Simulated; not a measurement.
# CaPtO3 (database structure): how the settings move a single-point run, part 2 of 2

Aim: see which settings change the result for CaPtO3 (database structure), by how much, and at what cost.

Reference level DFT PBE, plane waves, PAW, scalar-relativistic, no spin polarisation. The steps go on from the part before.

## Step 8: Changing settings: mp_grid.grid [9, 9, 4], xc r2scan

input.yaml

```yaml
crystal:
  lattice:
    - [3.118428, 0.0, 0.0]
    - [1.559214, -4.948428, 0.0]
    - [0.0, 0.0, -7.334677]
  atoms:
    - { symbol: O, position: [0.916, 0.168, 0.75] }
    - { symbol: O, position: [0.084, 0.832, 0.25] }
    - { symbol: Ca, position: [0.2508, 0.4984, 0.75] }
    - { symbol: Ca, position: [0.7492, 0.5016, 0.25] }
    - { symbol: O, position: [0.6245, 0.751, 0.9553] }
    - { symbol: O, position: [0.3755, 0.249, 0.4553] }
    - { symbol: O, position: [0.3755, 0.249, 0.0447] }
    - { symbol: O, position: [0.6245, 0.751, 0.5447] }
    - { symbol: Pt, position: [0.0, 0.0, 0.0] }
    - { symbol: Pt, position: [0.0, 0.0, 0.5] }
  symmetry: { tolerance: 0.0003 }
kpoints:
  mp_grid: { grid: [9, 9, 4], shift: [0, 0, 0] }
magnetization:
  spin_polarized: false
scf:
  occupations: { method: fermi_dirac, width: 0.0745 }
hamiltonian:
  pseudopotentials: { kind: paw }
  xc: r2scan
basis:
  ecutwfc: 420
output:
  forces: true
  stress: true
  eigenvalues: true
```

Command:

```bash
$ dft run input.yaml --threads 1 --pin off --max-ram 2560MiB --backend cpu --events-out ev --progress --plain --runs-dir out
```

Log:

```text
Warning: basis.ecutwfc = 420 eV is below the records' recommended 500 eV, and the density's cutoff is lower with it unless basis.ecutrho_ratio is high enough to keep the records' density cutoff: compare with a run at a higher cutoff
Warning: RAYON_NUM_THREADS=1 ignored (pool sized by the plan → 1); use --threads N
Engine: dft, x86_64-unknown-linux-gnu
Pseudopotentials: kind: paw
Pseudopotential: O, paw, valence charge 6, recommended cutoff 500 eV (meta_gga), O.paw
Pseudopotential: Ca, paw, valence charge 10, recommended cutoff 500 eV (meta_gga), Ca.paw
Pseudopotential: Pt, paw, valence charge 18, recommended cutoff 500 eV (meta_gga), Pt.paw
Functional definition: r2SCAN
  parameter k0 = 0.174
  parameter k1 = 0.065
  parameter a1 = 4.9479
  exchange = r2scan_x(k0 = k0, k1 = k1, a1 = a1)
  correlation = r2scan_c
Crystal: 10 atoms, lattice volume = 113.184 Å³
Basis set: ecut = 420 eV, 2217 PW (Γ), exchange–correlation on 96×144×200 points (64 copies of the dense FFT grid, shifted against one another)
Bands: 56, of which v1, the nominal top of the filled ones, is band 46 counted from 1 (45 counted from 0)
Symmetry: 8 space group operations
Space group: Cmcm (ITA 63), of the structure as read, at distance tolerance 1.5e-3 Å
k-points: 75 of 324
Non-local potential: O, projectors of the file, l = 0: 2, l = 1: 2, l = 2: 1
Non-local potential: Ca, projectors of the file, l = 0: 3, l = 1: 2, l = 2: 2
Non-local potential: Pt, projectors of the file, l = 0: 3, l = 1: 2, l = 2: 2, l = 3: 1
PAW form: soft (Blöchl's): semilocal exchange-correlation on the pseudo side does not see the compensation charge
PAW frozen core: O, regenerated for the run's functional (the file was generated under x = pbe(κ = 0.804, μ = 0.2195149727645171), c = pbe(β = 0.06672455060314922))
PAW frozen core: Ca, regenerated for the run's functional (the file was generated under x = pbe(κ = 0.804, μ = 0.2195149727645171), c = pbe(β = 0.06672455060314922))
PAW frozen core: Pt, regenerated for the run's functional (the file was generated under x = pbe(κ = 0.804, μ = 0.2195149727645171), c = pbe(β = 0.06672455060314922))
PAW one-centre angular grid: O, 302 points (default); XC on 160 Gauss nodes
PAW one-centre angular grid: Ca, 302 points (default); XC on 160 Gauss nodes
PAW one-centre angular grid: Pt, 590 points (default); XC on 160 Gauss nodes
Initial density: superposition of atomic densities (neutral atoms: chi_scale 0, normalization atom), corrected by the library's trained network
Initial wavefunctions: pseudopotential atomic-orbital guess
Functional: x = r2scan, c = r2scan; τ floored in thin density (d = 2e-4 eV/Å³)
SCF iter   1: F=—  HF=-32130.361886 eV  |F-HF|=—  |Δ(HF+E_count)|=         —  Δρ=1.20e-2  dr2=1.14e-1  dr2_τ=6.77e-1  ethr=1.77e-3  ⟨swp⟩=7.9  Hψ=17777  notcnv=0  defer=57
preconditioner: auto → Resta (q_TF=auto, 2.636 Å⁻¹)  ε∞=5.1  [insulator: Δε(μ)=1.794 eV  Ē_g=14.580 eV  σ=0.074 eV  W_gap=1.00  n_scr=30 (ndim 8)  ℏωp=29.6 eV  f_vac=0.003  D(μ)=0.00/eV (n_scr^D=0)  ε∞_Penn≈5.1]
SCF iter   2: F=—  HF=-32130.632230 eV  |F-HF|=—  |Δ(HF+E_count)|=   2.70e-1  Δρ=6.61e-3  dr2=2.49e-2  dr2_τ=3.52e-3  ethr=1.24e-4  ⟨swp⟩=2.0  Hψ=8108  notcnv=0  defer=215
SCF iter   3: F=—  HF=-32130.630756 eV  |F-HF|=—  |Δ(HF+E_count)|=   1.47e-3  Δρ=1.76e-3  dr2=2.64e-3  dr2_τ=5.19e-4  ethr=2.71e-5  ⟨swp⟩=2.0  Hψ=6966  notcnv=0  defer=140
automatic band count: iteration 3 solves 55 bands in place of 56: the levels show a gap, and the empty bands left out lie too high to hold charge; the band table lists the bands solved (type scf.n_extra_bands for more)
SCF iter   4: F=—  HF=-32130.630737 eV  |F-HF|=—  |Δ(HF+E_count)|=   1.89e-5  Δρ=5.91e-4  dr2=2.17e-4  dr2_τ=5.61e-5  ethr=2.87e-6  ⟨swp⟩=2.0  Hψ=6110  notcnv=0  defer=140
SCF iter   5: F=—  HF=-32130.630779 eV  |F-HF|=—  |Δ(HF+E_count)|=   4.20e-5  Δρ=1.38e-4  dr2=2.12e-5  dr2_τ=2.65e-6  ethr=2.36e-7  ⟨swp⟩=2.0  Hψ=5811  notcnv=0  defer=140
SCF iter   6: F=—  HF=-32130.630784 eV  |F-HF|=—  |Δ(HF+E_count)|=   4.23e-6  Δρ=3.68e-5  dr2=1.33e-6  dr2_τ=1.51e-7  ethr=2.30e-8  ⟨swp⟩=2.0  Hψ=6558  notcnv=0  defer=140
SCF iter   7: F=—  HF=-32130.630784 eV  |F-HF|=—  |Δ(HF+E_count)|=   2.84e-7  Δρ=2.06e-5  dr2=3.89e-7  dr2_τ=5.95e-8  ethr=1.45e-9  ⟨swp⟩=2.0  Hψ=6246  notcnv=0  defer=140
SCF iter   8: F=-32130.630784 eV  HF=-32130.630784 eV  |F-HF|=1.99e-9  |Δ(HF+E_count)|=   6.05e-8  Δρ=4.36e-6  dr2=1.82e-8  dr2_τ=3.80e-9  ethr=1.09e-10  ⟨swp⟩=8.7  Hψ=17663  notcnv=0
SCF 1 converged in 8 iterations: F = -32130.630784 eV  dr2 = 1.82e-8
SCF converged after 8 iterations
Free energy (F): -32130.630784 eV
Harris-Foulkes:  -32130.630784 eV  (|F-HF|=1.99e-9)
Internal energy: -32130.630782 eV  (E = F + TS)
E sigma→0 (E₀):  -32130.630783 eV
Entropy (-TS):   -0.000002 eV (-0.000 meV/atom)
Fermi energy:    13.017199 eV
--- Per-component energies (eV) ---
  E_band       = -780.405588
  E_kinetic    = 2890.197928
  E_local      = -7322.606067  (includes V_loc(G=0)·N_el)
  E_nonlocal   = 813.270707
  E_hartree    = 2682.731498
  E_xc         = -1216.501308
  E_vxc        = -1698.086373  (∫ρ·V_xc dr)
  E_paw        = -21644.043205  (= ΣΔE_a)
  E_vpaw       = -934.317661  (= ΣTr[D̂ρ^β])
  E_aug_tail   = 0.015251  (compensation charges beyond the density's cutoff)
  E_vtau       = 105.658160  (kinetic-family band-sum trace: ∫τ·v_τ [+ j·A + Jᵃ·Aᵃ] dr)
  E_ewald      = -8332.599622
  E_core_change = -1.095965  (= ΣΔE_core)
  E_smearing   = -0.000002  (= −TS)
  E_closure    = 0.000000  (closes the sum)
  Σ components = -32130.630784   (vs F -32130.630784, Δ=0.00e0)
--- Forces (eV/Å), atoms counted from 1 ---
  atom   1  O      0.00000000     0.14272067     0.00000000
  atom   2  O      0.00000000    -0.14272067     0.00000000
  atom   3  Ca     0.00000000    -0.23105253     0.00000000
  atom   4  Ca     0.00000000     0.23105253     0.00000000
  atom   5  O      0.00000000     0.83490756     0.34148162
  atom   6  O      0.00000000    -0.83490756     0.34148162
  atom   7  O      0.00000000    -0.83490756    -0.34148162
  atom   8  O      0.00000000     0.83490756    -0.34148162
  atom   9  Pt    -0.00000000     0.00000000    -0.00000000
  atom  10  Pt    -0.00000000     0.00000000     0.00000000
  max |Σ_I F_I| component: 2.22e-16 eV/Å
--- Stress (GPa, compression-positive) ---
        7.802818       0.000000       0.000000
        0.000000       4.826000       0.000000
        0.000000       0.000000       0.578027
  P = ⅓ Tr σ = 4.4023 GPa (44.023 kbar)
--- Band table (eV; the first three rows and the last of 75) ---
  k-point 0: bands = ["-89.4906", "-89.4905", "-43.1069", "-43.1063", "-43.0811", "-43.0793", "-42.9316", "-42.9184", "-28.2860", "-28.2736", "-9.3199", "-9.0995", "-8.9846", "-8.4551", "-8.2484", "-8.2118", "-8.1945", "-7.0337", "-6.5551", "-6.5321", "-6.5251", "-6.0472", "4.2260", "4.3968", "4.7280", "4.7300", "4.8623", "5.7901", "7.4713", "7.5233", "7.6607", "8.1670", "8.2562", "8.4005", "8.4464", "8.9516", "9.1817", "9.8179", "9.9015", "10.0579", "10.2316", "10.2989", "10.4144", "11.3938", "11.6207", "11.9708", "14.3612", "15.1846", "15.4494", "15.5842", "17.1625", "17.5023", "18.1601", "18.7326", "18.7666"]
  k-point 1: bands = ["-89.4906", "-89.4905", "-43.1068", "-43.1064", "-43.0808", "-43.0796", "-42.9297", "-42.9204", "-28.2842", "-28.2754", "-9.2485", "-9.0802", "-8.9997", "-8.7379", "-8.2093", "-8.1970", "-7.9371", "-7.1913", "-6.5820", "-6.5254", "-6.4107", "-6.1024", "4.4528", "4.4917", "4.7284", "4.7298", "4.8480", "5.9162", "6.6411", "7.0801", "7.6336", "8.2948", "8.4053", "8.7846", "8.8871", "8.9471", "9.0366", "9.7422", "9.8549", "9.9530", "10.1709", "10.2571", "10.6688", "11.6173", "11.6403", "11.7860", "14.4610", "15.2220", "15.3524", "15.4093", "17.4868", "17.5705", "18.0924", "18.6764", "18.7359"]
  k-point 2: bands = ["-89.4906", "-89.4906", "-43.1066", "-43.1066", "-43.0802", "-43.0802", "-42.9251", "-42.9251", "-28.2798", "-28.2798", "-9.0572", "-9.0572", "-9.0235", "-9.0235", "-8.2031", "-8.2031", "-7.5397", "-7.5397", "-6.5512", "-6.5512", "-6.2432", "-6.2432", "4.5786", "4.5786", "4.7292", "4.7292", "5.4535", "5.4535", "6.4171", "6.4171", "7.9349", "7.9349", "8.8791", "8.8791", "8.9521", "8.9521", "9.3258", "9.3258", "9.8009", "9.8009", "10.2455", "10.2455", "11.2937", "11.2937", "11.7068", "11.7068", "14.8394", "14.8394", "15.3143", "15.3143", "17.6946", "17.6946", "18.5362", "18.5362", "18.7382"]
  k-point 74: bands = ["-89.4884", "-89.4884", "-43.1882", "-43.1882", "-43.0692", "-43.0692", "-42.9186", "-42.9186", "-28.2005", "-28.2005", "-9.3438", "-9.3438", "-8.5358", "-8.5358", "-8.4898", "-8.4898", "-7.0717", "-7.0717", "-6.8915", "-6.8915", "-6.3352", "-6.3352", "4.8049", "4.8049", "5.6135", "5.6135", "5.7534", "5.7534", "6.7086", "6.7086", "7.2031", "7.2031", "7.6507", "7.6507", "8.4268", "8.4268", "9.1754", "9.1754", "9.7681", "9.7681", "10.2229", "10.2229", "10.6786", "10.6786", "11.8260", "11.8260", "14.1592", "14.1592", "15.1910", "15.1910", "18.7565", "18.7565", "19.4825", "19.4825", "19.6654"]
```

It took 32 s on 1 thread of Intel Xeon 6975P-C (Granite Rapids), shared host; peak memory 0.77 GiB.

After a change of functional the difference of the totals has no physical meaning; the pressure goes from 9.8 to 4.4 GPa, the gap on the mesh goes from 1.47 to 1.85 eV and the largest force goes from 1.06 to 0.90 eV/Å. The k-point mesh changed too. The cutoff is under what these potentials recommend, as the log warns, so basis error is mixed in.

## Step 9: Comparison

The summary covers parts 1 to 2.

```
                                                              run     ending   energy change  pressure (GPa)  gap (eV)  force (eV/Å)  cycles   time
                                                        reference  converged               0             9.8      1.47          1.06       7  6.6 s
                         1: dr2_threshold 1.0e-06, total_charge 1  converged  not comparable            12.1      0.00          0.76       8  8.8 s
2: mp_grid.shift [0.5, 0.5, 0.5], ecutrho_ratio 4, total_charge 1  converged  not comparable            12.1      0.00          0.74       9  9.6 s
                                     3: eigensolver.kind davidson  converged    0.0 meV/atom             9.8      1.47          1.06       6  7.9 s
                             4: mp_grid.grid [9, 9, 4], xc r2scan  converged  not comparable             4.4      1.85          0.90       8   32 s
```

Times don't compare one to one where runs were asked for different outputs or read a saved state (see the inputs); cycles may leave out searches for a lower state.

Residual by cycle in the longest SCF loop of each run; runs are numbered as in the table. The quantity is the density residual dr2, in eV.

```
cycle  reference   run 1    run 2    run 3    run 4
    1      0.018    1.21     1.24   0.0175    0.114
    2    0.00439   0.305    0.311  0.00454   0.0249
    3     3.4e-4  0.0148   0.0155   1.4e-4  0.00264
    4     2.3e-5  0.0017  0.00184   9.7e-6   2.2e-4
    5     1.4e-6  2.3e-4   2.9e-4   6.3e-7   2.1e-5
    6     1.2e-7  1.8e-5   2.0e-5   4.6e-8   1.3e-6
    7     4.8e-9  1.1e-6   1.4e-6        -   3.9e-7
    8          -  1.7e-7   2.0e-7        -   1.8e-8
    9          -       -   3.1e-8        -        -
```

«eigensolver.kind davidson» leaves the energy as it was. Run 4 ran under the cutoff that the potentials recommend, as the log warns, so basis error is mixed into its values. The gap of the reference lacks spin-orbit coupling, though the cell holds Pt.

The reference is no final answer either: spin-orbit coupling, which can shrink the gap with elements this heavy, is left out.
